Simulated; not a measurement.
**LaCu2: a single-point run**

The task is a single-point run on LaCu2. The structure is shown as the input types it.

Method: DFT, PBE, PAW with the program's default frozen-core files, scalar-relativistic (as first typed).

## Step 1: Starting point

Symmetry: P6/mmm, No. 191, hexagonal system. The conventional cell has a = 3.477 Å, b = 3.477 Å, c = 3.046 Å, α = 90.00°, β = 90.00°, γ = 120.00°. La (site symmetry 6/mmm) is surrounded by 12 Cu at 2.52 Å. Cu (site symmetry -6m2) is surrounded by 3 Cu at 2.01 Å.

Structure file:

```cif
data_structure
_symmetry_space_group_name_H-M 'P 1'
_symmetry_Int_Tables_number 1
_cell_length_a 3.4768
_cell_length_b 3.4768
_cell_length_c 3.0456
_cell_angle_alpha 90.000
_cell_angle_beta 90.000
_cell_angle_gamma 120.000
_cell_volume 31.88
loop_
_atom_site_label
_atom_site_type_symbol
_atom_site_fract_x
_atom_site_fract_y
_atom_site_fract_z
_atom_site_occupancy
La1 La 0.00000 0.00000 0.00000 1
Cu1 Cu 0.33333 0.66667 0.50000 1
Cu2 Cu 0.66667 0.33333 0.50000 1
```

## Step 2: The calculation

Input file input.yaml:

```yaml
crystal:
  lattice:
    - [3.47680125, 0.0, 0.0]
    - [-1.73840062, 3.0109982, 0.0]
    - [0.0, 0.0, 3.0456]
  atoms:
    - { symbol: La, position: [0.0, 0.0, 0.0] }
    - { symbol: Cu, position: [0.3333333333, 0.6666666667, 0.5] }
    - { symbol: Cu, position: [0.6666666667, 0.3333333333, 0.5] }
kpoints:
  mp_grid: { grid: [11, 11, 11] }
  band_path:
    path:
      - [0.0, 0.0, 0.0]
      - [0.5, 0.0, 0.0]
      - [0.3333333333, 0.3333333333, 0.0]
      - [0.0, 0.0, 0.0]
      - [0.0, 0.0, 0.5]
      - [0.5, 0.0, 0.5]
      - [0.3333333333, 0.3333333333, 0.5]
      - [0.0, 0.0, 0.5]
      - [0.5, 0.0, 0.5]
    npoints: 8
scf:
  occupations: { method: fermi_dirac, width: 0.05 }
  max_iter: 100
hamiltonian:
  xc: pbe
  pseudopotentials: { kind: paw }
output:
  forces: true
  stress: true
  eigenvalues: true
  efg: { contact_densities: true }
  populations: true
```

The run is started by

```bash
$ dft run input.yaml --threads 1 --pin off --max-ram 3072MiB --backend cpu --events-out ev --progress --plain --runs-dir out
```

What happens when this is run?

The run converged and reported no error, with warnings (gradients without spin orbit). It gives a pressure of 196 GPa, which is large; a structure far from rest gives such values too, whatever the setting.

All distances are much too short, so cores begin to overlap. The shortest distance in the input is 2.01 Å, between atoms 2 (Cu) and 3 (Cu).

The cure: restore the intended size.

Of two timed runs behind this (inputs of 3 atoms), the shorter took 6.5 s of wall time and the longer 35 s, on one thread (processor not recorded). The program was a development build.
